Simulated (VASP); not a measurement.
Wanted: the native input for a VASP 6.6.1 run.

```
Task                   : single point
Functional             : PBE
Potentials or basis    : VASP PAW PBE potentials, release 64 (Ge_d, Se)
Cutoff                 : 520 eV
k mesh                 : 14 × 14 × 14
Occupations            : gaussian, width 0.1 eV
Spin                   : no spin polarisation
Dipole correction      : no
Further INCAR settings : ALGO = Normal; EDIFF = 1e-06; NBANDS = 17
```

The structure of GeSe lies in POSCAR:

```
GeSe
1.0
    0.0000000000      2.9123945250      2.9123945250
    2.9123945250      0.0000000000      2.9123945250
    2.9123945250      2.9123945250      0.0000000000
Ge Se
1 1
Direct
    0.0000000000      0.0000000000      0.0000000000
    0.5000000000      0.5000000000      0.5000000000
```

Measurements of this composition are mostly on another form, of space group No. 62.

The cell isn't the ideal one: strained and moved within a subgroup.

The input as run:

INCAR

```
SYSTEM = GeSe
  PREC = Accurate
  ENCUT = 520
  EDIFF = 1E-6
  ISMEAR = 0
  SIGMA = 0.1
  LREAL = .FALSE.
  LASPH = .TRUE.
  NELM = 100
  ALGO = Normal
  ISIF = 2
  LWAVE = .FALSE.
  LCHARG = .FALSE.
  GGA = PE
  NBANDS = 17
```

KPOINTS

```
regular mesh
0
G
  14 14 14
  0 0 0
```

Potentials or basis: VASP PAW PBE potentials, release 64 (Ge_d, Se).

The run is started by

```console
$ cat potpaw_PBE.64/Ge_d/POTCAR potpaw_PBE.64/Se/POTCAR > POTCAR
$ mpirun -np 1 vasp_std > vasp.out
```

Results of the run:

| Property | Result |
| --- | --- |
| Pressure | -4.1 GPa |
| Band gap on the k mesh | 0.19 eV, direct |

Run time: 40 s on 1 thread of AMD EPYC 9R45 (Zen 5) (shared host), peak memory 0.2 GiB.
